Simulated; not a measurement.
# CaC2: a single-point run

The task is a single-point run on CaC2. The structure is shown as the input types it.

Computed with an electronic-structure code (density functional or hybrid calculation with the settings of its input, plane waves, unless a step's input says otherwise).

1 further run of the same task is left out (it didn't finish). Runs told in other sessions of the task aren't counted.

## (1) The system as given

It takes space group I4/mmm (No. 139, tetragonal). The conventional cell has a = 3.867 Å, b = 3.867 Å, c = 6.393 Å, α = 90.00°, β = 90.00°, γ = 90.00°. Ca (site symmetry 4/mmm) has 10 C at 2.57 to 2.80 Å in its first shell of neighbours. C (site symmetry 4mm) is surrounded by 1 C at 1.25 Å.

Coordinates:

```cif
data_structure
_symmetry_space_group_name_H-M 'I4/mmm'
_symmetry_Int_Tables_number 139
_cell_length_a 3.8665
_cell_length_b 3.8665
_cell_length_c 6.3929
_cell_angle_alpha 90.000
_cell_angle_beta 90.000
_cell_angle_gamma 90.000
_cell_volume 95.57
loop_
_atom_site_label
_atom_site_type_symbol
_atom_site_symmetry_multiplicity
_atom_site_Wyckoff_symbol
_atom_site_fract_x
_atom_site_fract_y
_atom_site_fract_z
_atom_site_occupancy
Ca1 Ca 2 a 0.00000 0.00000 0.00000 1
C1 C 4 e 0.50000 0.50000 0.09791 1
```

## (2) The calculation

input.yaml reads:

```yaml
crystal:
  lattice:
    - [-1.9332544022, 1.9332544022, 3.1964262265]
    - [1.9332544022, -1.9332544022, 3.1964262265]
    - [1.9332544022, 1.9332544022, -3.1964262265]
  atoms:
    - { symbol: Ca, position: [0.0, 0.0, 0.0] }
    - { symbol: C, position: [0.5979117803, 0.5979117803, 0.0] }
    - { symbol: C, position: [0.4020882197, 0.4020882197, 0.0] }
kpoints:
  mp_grid: { grid: [6, 6, 6] }
hamiltonian:
  xc: pbesol
scf:
  occupations: { method: methfessel_paxton, width: 1.5 }
  n_extra_bands: 4
output:
  forces: true
  stress: true
  eigenvalues: true
```

Command:

```bash
$ dft run input.yaml --threads 4 --pin off --max-ram 4608MiB --backend cpu --events-out ev --progress --plain --runs-dir out
```

What happens when this is run?

The program finished normally. That alone doesn't make the input a sound one.

In the input, scf.occupations.width is 1.5. The width is far wider than usual, so occupations near the Fermi level are blurred and the entropy term grows.

The test: set scf.occupations.width to 0.2.

Cost: of two timed runs behind this (inputs of 3 atoms), the shorter needed 0.81 s of wall time and the longer 0.82 s, on 4 threads of Arm Neoverse N1. The hosts were shared, so the times are rough. The program was a development build.
